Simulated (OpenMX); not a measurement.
TiMo:

```xyz
2
Lattice="1.5936 -2.3604 0.0000 1.5936 2.3604 0.0000 0.0000 0.0000 4.2507" Properties=species:S:1:pos:R:3 pbc="T T T"
Mo    0.0000    0.0000    0.0000
Ti    1.5936    0.0000    2.1254
```

The cell comes from a database or a generator and needn't be the stable form of this composition.

* Program: OpenMX 3.8.5
* Task: single point
* Functional: PBE
* Potentials or basis: OpenMX 2013 PBE set, Mo7.0-s3p2d2, Ti7.0-s3p2d2, grid cutoff 400 Ry
* k mesh: 11 × 11 × 7
* Occupations: fermi-dirac, width 0.05 eV
* Spin: no spin polarisation

On this cell: pressure 1.7 GPa; largest force under 0.003 eV/Å; band gap on the k mesh none (metal or under the smearing width).

The same run follows on a disturbed copy (atoms moved at random, drawn with an rms of 0.05 Å):

```
Mo Ti
1.0
     1.59357   -2.36042    0.00000
     1.59357    2.36042    0.00000
     0.00000    0.00000    4.25072
Mo Ti
1 1
Direct
  0.00842 0.00481 0.00563
  0.50073 0.49163 0.49888
```

**Question.** What changes?

**Answer.** The energy (extrapolated to zero smearing) moves by +3.4 meV/atom; pressure 1.8 GPa; largest force 0.310 eV/Å; band gap on the k mesh none (metal or under the smearing width).

Forces on the atoms (eV/Å):
```
Mo  -0.218 -0.034 -0.217
Ti   0.217  0.032  0.210
```

Caveats: the basis of atomic orbitals isn't converged, which shifts pressures, moduli and gaps.

Timing: of two timed runs behind this (PBE single point; inputs of 2 atoms), the shorter took 1.7 min of wall time and the longer 1.8 min, on one thread of AMD EPYC 9R45 (Zen 5). Launch command: `openmx TiMo.dat -nt 1 > TiMo.std`. The hosts were shared with other jobs, which can slow a run.
